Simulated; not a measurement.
The cell below derives from a database structure.

Input and command of a plane-wave DFT calculation:

```yaml
crystal:
  lattice:
    - [-2.2852723601, -0.0436229519, -2.2173945423]
    - [-2.3471657106, -4.602498221, 2.1920419889]
    - [-2.2619719305, 4.6045503447, 2.2813400165]
  atoms:
    - { symbol: Zr, position: [0.4806667562, 0.9767625336, 0.5295350669] }
    - { symbol: Zr, position: [0.0502320425, 0.5331374589, 0.5494040274] }
    - { symbol: Zr, position: [0.9404049647, 0.9540896566, 0.9312336519] }
    - { symbol: Zr, position: [0.4997265542, 0.5463044495, 1.0118542614] }
    - { symbol: "N", position: [-0.0368749484, 0.7378470991, 0.2172892994] }
    - { symbol: "N", position: [0.474469609, 0.2704157231, 0.2767388118] }
    - { symbol: "N", position: [0.5411550134, 0.7985146756, 0.7374413466] }
    - { symbol: "N", position: [0.0502200084, 0.1829284035, 0.7465035345] }
basis:
  ecutwfc: 420
kpoints:
  mp_grid: { grid: [6, 4, 4] }
hamiltonian:
  xc: pbe
scf:
  occupations: { method: gaussian, width: 0.2 }
  lower_state_search: "off"
output:
  forces: true
  stress: true
  eigenvalues: true
relax:
  adjacent_minimum: "off"
  f_tol: 0.025
  max_steps: 60
  cell: { stress_tol: 0.25 }
```

```bash
dft run input.yaml --threads 1 --pin off --max-ram 2560MiB --backend cpu --events-out ev --progress --plain --runs-dir out
```

Processor: AMD EPYC 7R43 64-Core Processor (Zen 3), 1 thread, on a host shared with other jobs.

**Question.** How long does it run, and how much memory does it take?

**Answer.** About 3.4 min, peak memory 0.5 GiB. It solves 42 bands at 52 k points (after reduction by symmetry) with about 1899 plane waves (on the last cell), in 50 SCF iterations over 7 ionic steps.
